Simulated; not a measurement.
The following input was run with an electronic-structure code.

```yaml
crystal:
  lattice:
    - [0.0, 2.9317528338, 2.9317528338]
    - [2.9317528338, 0.0, 2.9317528338]
    - [2.9317528338, 2.9317528338, 0.0]
  atoms:
    - { symbol: Bi, position: [0.0, 0.0, 0.0] }
    - { symbol: F, position: [0.5, 0.5, 0.5] }
    - { symbol: F, position: [0.25, 0.25, 0.25] }
    - { symbol: F, position: [0.75, 0.75, 0.75] }
basis:
  ecutwfc: 420
kpoints:
  mp_grid: { grid: [8, 8, 8] }
hamiltonian:
  xc: pbe
  dispersion: d3bj
scf:
  occupations: { method: gaussian, width: 0.02 }
output:
  forces: true
  stress: true
  eigenvalues: true
```

Command:
```bash
dft run input.yaml --threads 1 --pin off --max-ram 2560MiB --backend cpu --events-out ev --progress --plain --runs-dir out
```

Theory: DFT PBE+D3(BJ), scalar-relativistic, plane waves, PAW.

Abridged output:

```
Pseudopotentials: kind: paw
Pseudopotential: Bi, paw, valence charge 15, recommended cutoff 420 eV (normal)
Pseudopotential: F, paw, valence charge 7, recommended cutoff 420 eV (normal)
Functional definition: PBE
Crystal: 4 atoms, lattice volume = 50.398 Å³
Basis set: ecut = 420 eV, 965 PW (Γ), exchange–correlation on 60×60×60 points (8 copies of the dense FFT grid, shifted against one another)
Bands: 22, of which v1, the nominal top of the filled ones, is band 18 counted from 1 (17 counted from 0)
Symmetry: 48 space group operations
Space group: Fm-3m (ITA 225), of the structure as read, at distance tolerance 3.7e-5 Å
k-points: 29 of 512
Initial density: superposition of atomic densities (neutral atoms: chi_scale 0, normalization atom), corrected by the library's trained network
Initial wavefunctions: pseudopotential atomic-orbital guess
Functional: x = pbe(κ = 0.804, μ = 0.21951497), c = pbe(β = 0.06672455)
SCF iter   1: F=—  HF=-14822.626928 eV  |F-HF|=—  |Δ(HF+E_count)|=         —  Δρ=1.32e-3  dr2=5.87e-4  ethr=1.77e-3  ⟨swp⟩=6.3  Hψ=2886  notcnv=0
SCF iter   2: F=—  HF=-14822.627533 eV  |F-HF|=—  |Δ(HF+E_count)|=   6.05e-4  Δρ=5.96e-4  dr2=9.68e-5  ethr=1.63e-6  ⟨swp⟩=3.0  Hψ=1681  notcnv=0
SCF iter   3: F=—  HF=-14822.627816 eV  |F-HF|=—  |Δ(HF+E_count)|=   2.83e-4  Δρ=1.69e-4  dr2=7.37e-6  ethr=2.69e-7  ⟨swp⟩=2.0  Hψ=1160  notcnv=0
SCF iter   4: F=—  HF=-14822.627838 eV  |F-HF|=—  |Δ(HF+E_count)|=   2.27e-5  Δρ=4.15e-5  dr2=3.44e-7  ethr=2.05e-8  ⟨swp⟩=2.0  Hψ=1100  notcnv=0
SCF iter   5: F=-14822.627839 eV  HF=-14822.627839 eV  |F-HF|=7.63e-9  |Δ(HF+E_count)|=   9.76e-7  Δρ=9.03e-6  dr2=1.81e-8  ethr=9.55e-10  ⟨swp⟩=2.0  Hψ=1160  notcnv=0
SCF iter   6: F=-14822.627839 eV  HF=-14822.627839 eV  |F-HF|=7.28e-12  |Δ(HF+E_count)|=   1.28e-8  Δρ=3.77e-7  dr2=4.25e-11  ethr=5.03e-11  ⟨swp⟩=3.0  Hψ=2349  notcnv=0
SCF 1 converged in 6 iterations: F = -14822.627839 eV  dr2 = 4.25e-11
SCF converged after 6 iterations
Free energy (F): -14822.627839 eV
Harris-Foulkes:  -14822.627839 eV  (|F-HF|=7.28e-12)
Internal energy: -14822.627839 eV  (E = F + TS)
E sigma→0 (E₀):  -14822.627839 eV
Fermi energy:    9.638917 eV
--- Per-component energies (eV) ---
  E_band       = -120.173969
  E_kinetic    = 915.872934
  E_local      = -2624.283822  (includes V_loc(G=0)·N_el)
  E_nonlocal   = 784.976396
  E_hartree    = 869.154813
  E_xc         = -391.298006
  E_vxc        = -451.408670  (∫ρ·V_xc dr)
  E_paw        = -11263.349127  (= ΣΔE_a)
  E_vpaw       = -483.646395  (= ΣTr[D̂ρ^β])
  E_aug_tail   = 0.005891  (compensation charges beyond the density's cutoff)
  E_ewald      = -3112.981258
  E_disp       = -0.725659  (pairwise vdW)
  E_smearing   =  0.000000  (= −TS)
--- Forces (eV/Å), atoms counted from 1 ---
  atom   1  Bi     0.00000000     0.00000000     0.00000000
  atom   2  F      0.00000000     0.00000000     0.00000000
  atom   3  F      0.00000000     0.00000000     0.00000000
  atom   4  F      0.00000000     0.00000000     0.00000000
--- Stress (GPa, compression-positive) ---
       -6.775232       0.000000       0.000000
        0.000000      -6.775232       0.000000
        0.000000       0.000000      -6.775232
  P = ⅓ Tr σ = -6.7752 GPa (-67.752 kbar)
--- Band table (eV; the first three rows and the last of 29) ---
  k-point 0: bands = ["-14.2111", "-14.2111", "-14.2111", "-14.1825", "-14.1825", "-14.1507", "-13.2260", "-11.2688", "-0.0107", "4.5651", "4.5651", "4.5651", "5.0173", "5.0173", "5.0173", "6.7433", "6.7433", "6.7433", "13.3047", "13.3047", "13.3047", "21.3263"]
  k-point 1: bands = ["-14.2764", "-14.2086", "-14.2086", "-14.1826", "-14.1826", "-14.0874", "-13.1794", "-11.2914", "-0.2041", "4.3009", "4.5016", "4.5016", "4.9609", "4.9609", "5.2731", "6.8677", "6.8677", "7.1201", "12.9594", "13.2645", "13.2645", "21.5870"]
  k-point 2: bands = ["-14.4158", "-14.2043", "-14.2043", "-14.1809", "-14.1809", "-13.9091", "-13.1086", "-11.3479", "-0.6641", "4.0818", "4.3853", "4.3853", "4.8142", "4.8142", "5.8578", "7.1383", "7.1383", "7.5157", "12.3979", "13.1888", "13.1888", "22.2174"]
  k-point 28: bands = ["-14.4666", "-14.4666", "-14.2111", "-14.1778", "-14.1764", "-13.1964", "-13.1964", "-11.4766", "-1.5966", "3.4600", "3.8738", "3.8738", "5.6314", "5.7198", "5.7881", "7.3236", "7.3236", "7.7328", "12.9536", "12.9536", "13.7292", "21.1217"]
```

The calculation finished and met its thresholds.

Time: 1.5 s on 1 thread of Arm Neoverse V2, with other jobs on the host, peak memory 0.31 GiB.

Spin–orbit coupling is left out, which can shift energies with elements as heavy as these.